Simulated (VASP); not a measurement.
# TiRh: relaxation of cell and atoms with PBEsol

The system is TiRh.

```
CELL_PARAMETERS angstrom
2.98800 0.00000 0.00000
0.00000 2.98800 0.00000
0.00000 0.00000 3.35000
ATOMIC_POSITIONS crystal
Rh 0.00000 0.00000 0.00000
Ti 0.50000 0.50000 0.50000
```

| Quantity | Value |
| --- | --- |
| Program | VASP 6.6.1 |
| Task | relaxation of cell and atoms |
| Functional | PBEsol |
| Potentials or basis | VASP PAW PBE potentials, release 64 (Rh_pv, Ti_sv) |
| Cutoff | 600 eV |
| k mesh | 8 × 8 × 8 |
| Occupations | fermi-dirac, width 0.05 eV |
| Spin | no spin polarisation |
| Ladder | gaps |
| Further INCAR settings | ALGO = Normal; EDIFF = 1e-06; IBRION = 2; EDIFFG = -0.005; NSW = 40; ISIF = 3 |

```json
{"Relaxed volume": "14.43 Å³/atom", "Relaxed cell": "a = 2.908 Å, b = 2.908 Å, c = 3.413 Å, α = 90.00°, β = 90.00°, γ = 90.00°", "Space group after relaxing (to 0.05 Å)": "P4/mmm (No. 123)", "Energy gained by relaxing": "17.4 meV/atom", "Ionic steps": "9", "Pressure after relaxing": "0.0 GPa", "Band gap on the k mesh": "none (metal or under the smearing width)"}
```

Step by step:
| step | energy change (eV) | largest force (eV/Å) | pressure (GPa) | volume (Å³) |
| --- | --- | --- | --- | --- |
| 1 | 0.0000 | 0.0000 | -6.78 | 29.91 |
| 2 | 0.0379 | 0.0000 | 13.68 | 27.25 |
| 3 | -0.0244 | 0.0000 | 0.20 | 28.85 |
| 4 | -0.0244 | 0.0000 | 0.33 | 28.83 |
| 5 | -0.0293 | 0.0000 | 0.38 | 28.81 |
| 6 | -0.0337 | 0.0000 | 0.81 | 28.75 |
| 7 | -0.0346 | 0.0000 | 0.68 | 28.77 |
| 8 | -0.0336 | 0.0000 | -1.62 | 29.09 |
| 9 | -0.0348 | 0.0000 | 0.01 | 28.86 |

Final structure:
```xyz
2
Lattice="2.9083 0.0000 0.0000 0.0000 2.9083 0.0000 0.0000 0.0000 3.4127" Properties=species:S:1:pos:R:3 pbc="T T T"
Rh    0.0000    0.0000    3.4127
Ti    1.4541    1.4541    1.7063
```

Levels at points of the mesh, in eV from the Fermi level:
| k point | band 9 | band 10 | band 11 | band 12 | band 13 | band 14 | band 15 | band 16 | band 17 |
| --- | --- | --- | --- | --- | --- | --- | --- | --- | --- |
| (0.00, 0.00, 0.00) | -5.33 | -5.16 | -2.40 | -2.40 | -1.46 | 0.21 | 1.44 | 2.78 | 2.92 |
| (0.50, 0.00, 0.00) | -3.75 | -3.19 | -3.11 | -2.31 | -1.57 | -0.86 | -0.32 | 0.82 | 1.66 |
| (0.50, 0.50, 0.00) | -5.00 | -4.36 | -4.36 | -0.12 | 1.05 | 1.86 | 1.86 | 2.43 | 3.20 |
| (0.00, 0.00, 0.50) | -4.30 | -3.95 | -2.07 | -2.07 | -1.29 | -1.11 | -0.69 | 1.07 | 1.07 |
| (0.50, 0.00, 0.50) | -5.12 | -3.12 | -2.94 | -1.54 | 0.42 | 0.64 | 0.67 | 0.72 | 2.76 |
| (0.50, 0.50, 0.50) | -3.81 | -3.81 | -2.14 | -1.44 | -1.44 | -1.01 | -0.10 | 2.34 | 3.22 |

Run time: 2.4 min on 1 thread of AMD EPYC 9R45 96-Core Processor (Zen 5), on a shared host, peak memory 0.16 GiB.

Caveat: the PAW data sets were made with another functional, which shifts forces and pressure a little.
